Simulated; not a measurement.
Crystal: CuPd (Skaergaardite).

```
Pd Cu
1.0
     2.98800    0.00000    0.00000
     0.00000    2.98800    0.00000
     0.00000    0.00000    2.98800
Pd Cu
1 1
Direct
  0.50000 0.50000 0.50000
  0.00000 0.00000 0.00000
```

```yaml
Program: an electronic-structure code
Task: relaxation of cell and atoms
Functional: PBE
Potentials_or_basis: built-in PAW
Cutoff: "420 eV (not typed: the program's choice for these potentials)"
k_mesh: 9 × 9 × 9
Occupations: fermi-dirac, width 0.05 eV
Spin: no spin polarisation
```

At the start: volume 13.34 Å³/atom.

**Question.** Where does the relaxation end?

**Answer.** It ends after 4 steps and the volume is 13.70 Å³/atom (+2.7 %); space group Pm-3m (No. 221, to 0.05 Å).

Step by step:
| step | energy change (eV) | largest force (eV/Å) | volume (Å³) |
| --- | --- | --- | --- |
| 1 | 0.0000 | 0.0000 | 26.68 |
| 2 | -0.0094 | 0.0000 | 27.37 |
| 3 | -0.0094 | 0.0000 | 27.41 |
| 4 | -0.0098 | 0.0000 | 27.41 |

Final structure:
```
CELL_PARAMETERS angstrom
3.01503 0.00000 0.00000
0.00000 3.01503 0.00000
0.00000 0.00000 3.01503
ATOMIC_POSITIONS crystal
Pd 0.50000 0.50000 0.50000
Cu 0.00000 0.00000 0.00000
```

Caveat: the plane-wave basis is chosen anew once the cell has moved, so the energies of steps on either side of that aren't comparable.

Timing: the PBE cell relaxation behind this (2 atoms in its input) needed 3.6 s (wall time) on 2 threads of Intel Xeon Platinum 8375C (Ice Lake), with a peak memory of 0.37 GiB. The command was `dft run input.yaml --threads 2 --pin off --max-ram 5632MiB --backend cpu --events-out ev --progress --plain --runs-dir out`. The host was shared, and the program was a development build.
